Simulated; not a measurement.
# Time and memory for CdB₂H₈

```yaml
crystal:
  lattice:
    - [5.864767, 0.0, 0.0]
    - [0.0, 5.864767, 0.0]
    - [0.0, 0.0, 6.17218]
  atoms:
    - { symbol: Cd, position: [0.5, 0.5, 0.491023] }
    - { symbol: Cd, position: [0.0, 0.0, 0.991023] }
    - { symbol: B, position: [0.235909, 0.764091, 0.729516] }
    - { symbol: B, position: [0.764091, 0.235909, 0.729516] }
    - { symbol: B, position: [0.735909, 0.735909, 0.229516] }
    - { symbol: B, position: [0.264091, 0.264091, 0.229516] }
    - { symbol: H, position: [0.045591, 0.69785, 0.786265] }
    - { symbol: H, position: [0.954409, 0.30215, 0.786265] }
    - { symbol: H, position: [0.545591, 0.80215, 0.286265] }
    - { symbol: H, position: [0.454409, 0.19785, 0.286265] }
    - { symbol: H, position: [0.30215, 0.954409, 0.786265] }
    - { symbol: H, position: [0.69785, 0.045591, 0.786265] }
    - { symbol: H, position: [0.80215, 0.545591, 0.286265] }
    - { symbol: H, position: [0.19785, 0.454409, 0.286265] }
    - { symbol: H, position: [0.372143, 0.627857, 0.808826] }
    - { symbol: H, position: [0.627857, 0.372143, 0.808826] }
    - { symbol: H, position: [0.872143, 0.872143, 0.308826] }
    - { symbol: H, position: [0.127857, 0.127857, 0.308826] }
    - { symbol: H, position: [0.222213, 0.777787, 0.533616] }
    - { symbol: H, position: [0.777787, 0.222213, 0.533616] }
    - { symbol: H, position: [0.722213, 0.722213, 0.033616] }
    - { symbol: H, position: [0.277787, 0.277787, 0.033616] }
kpoints:
  mp_grid: { grid: [5, 5, 5] }
scf:
  occupations: { method: fermi_dirac, width: 0.02 }
hamiltonian:
  xc: r2scan
  pseudopotentials: { kind: paw }
output:
  forces: true
  stress: true
  populations: true
  efg:
    quadrupole_moments_barn: { B: 0.04059, H: 0.00285783 }
    contact_densities: true
```

```sh
dft run input.yaml --threads 1 --pin off --max-ram 2560MiB --backend cpu --events-out ev --progress --plain --runs-dir out
```

It runs on 1 thread of Arm Neoverse V2 (aarch64; 8 cores open to the job, memory cap 2.5 GiB, no GPU), a shared host with a load of 0.3 a core.

**Question.** Estimate the wall time and the peak memory.

**Answer.** About 48 s of wall time (48 s of CPU time) and 0.84 GiB. The run holds 68 valence electrons in 56 bands, about 5403 plane waves a k-point and 18 irreducible k-points, and took 8 SCF iterations. Times on a shared host vary by tens of per cent.
